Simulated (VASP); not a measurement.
SrMg3:

```
Sr Mg
1.0
     3.48191    0.00000    0.00000
     0.00000    5.44484    0.00000
     0.00000    0.00000    6.30342
Sr Mg
1 3
Cartesian
  1.7410 0.0000 1.0195
  1.7410 2.7224 5.0966
  0.0000 2.7224 2.3536
  0.0000 0.0000 4.1371
```

The cell comes from a database or a generator and needn't be the stable form of this composition.

| Quantity | Value |
| --- | --- |
| Program | VASP 6.6.1 |
| Task | relaxation of cell and atoms |
| Functional | PBE |
| Potentials or basis | VASP PAW PBE potentials, release 64 (Sr_sv, Mg) |
| Cutoff | 600 eV |
| k mesh | 6 × 4 × 3 |
| Occupations | fermi-dirac, width 0.05 eV |
| Spin | no spin polarisation |

At the start: pressure 0.2 GPa; volume 29.88 Å³/atom.

**Question.** Where does the relaxation end?

**Answer.** Over 14 steps the energy falls by 9.1 meV/atom and the volume is 30.54 Å³/atom (+2.2 %); space group Pmm2 (No. 25, to 0.05 Å).

The path:
```
step  energy change (eV)  largest force (eV/Å)  pressure (GPa)  volume (Å³)
   1              0.0000                0.0878            0.19       119.50
   2             -0.0107                0.0751            0.11       120.12
   3             -0.0267                0.1263           -0.11       121.88
   4             -0.0267                0.1313           -0.12       121.98
   5             -0.0290                0.1181            0.00       121.46
   6             -0.0307                0.0905            0.26       120.43
   7             -0.0323                0.0753            0.22       120.74
   8             -0.0351                0.0519            0.09       121.68
   9             -0.0324                0.1125           -0.14       123.57
  10             -0.0354                0.0569            0.03       122.18
  11             -0.0358                0.0414            0.00       122.31
  12             -0.0361                0.0131           -0.10       122.70
  13             -0.0362                0.0100           -0.08       122.61
  14             -0.0363                0.0080            0.01       122.17
```

Final structure:
```
Sr Mg
1.0
     3.67987    0.00000    0.00000
     0.00000    5.28801    0.00000
     0.00000    0.00000    6.27841
Sr Mg
1 3
Direct
  0.50000 0.00000 0.16471
  0.50000 0.50000 0.79391
  0.00000 0.50000 0.38017
  0.00000 0.00000 0.66121
```

The PBE cell relaxation behind this (4 atoms in its input) took 13 min on one MPI rank of Intel Xeon Platinum 8259CL (Skylake/Cascade Lake). Command: `mpirun -np 1 vasp_std > vasp.out`. The host was shared with other jobs, which can slow a run.
